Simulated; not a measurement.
Ag on a Ga site in GaAs

Level of theory: DFT LDA, scalar-relativistic, plane waves, PAW. Run with 420 eV cutoff, 3×3×3 k-mesh, Gaussian smearing of 0.02 eV, collinear spin in charge -1 alone.

Host crystal, relaxed:

```yaml
crystal:
  lattice:
    - [0.00000, 2.80169, 2.80169]
    - [2.80169, 0.00000, 2.80169]
    - [2.80169, 2.80169, 0.00000]
  atoms:
    - { symbol: Ga, position: [0.00000, 0.00000, 0.00000] }
    - { symbol: As, position: [0.75000, 0.75000, 0.75000] }
```

Supercell of 32 atoms, rows in host cell vectors: 1 1 -3; -3 1 1; 1 1 1. Atoms relax at the host's cell from a start displaced at random by 0.06 Å near the defect, so other minima may exist. The cell is small, so energies carry finite-size errors of tenths of an eV. The host's Kohn–Sham gap is 0.49 eV. Charged cells are corrected for image charges with the computed static dielectric tensor (mean 15.8) and aligned with the host's potential at far atoms (alignment terms reach 0.12 eV; the program doubts the alignment in some charges, where it is up to 0.12 eV). No band-filling term is added, and the Fermi level counts from the host's valence band top.

Starting moments were lost in some runs.

Defect: Ag on a Ga site at (0.000, 0.000, 0.000) of the host cell.

(1) Does the neutral defect carry a moment, and how do its surroundings relax?

(2) Charges 0, -1 were computed. Which is stable where in the gap?

Results:

(1) The neutral run had no spin polarisation, so a moment wasn't tested. The nearest neighbours before are 4 As at 2.43 Å; after relaxation the atoms near the site are 4 As at 2.47 Å; the largest move is 0.07 Å.

(2) Among the charges computed the stable one is -1 at the valence band top and stays so across the gap. In charge 0, -1 the cell has partly filled bands: a level of the defect may be part filled, the carrier may sit in the host's bands, or levels may cross between the k points, so transitions that involve it are doubtful. Without the alignment that the program doubts, the level (0/-1) would lie at 0.09 eV, inside the gap, so these runs don't decide whether the defect changes charge there. Levels between neighbouring charges: (0/-1) -0.03 eV.

Cost: 3 runs of about 3.3 core-hours in all, on Intel Xeon Processor @ 2.10GHz (Emerald Rapids) (shared hosts).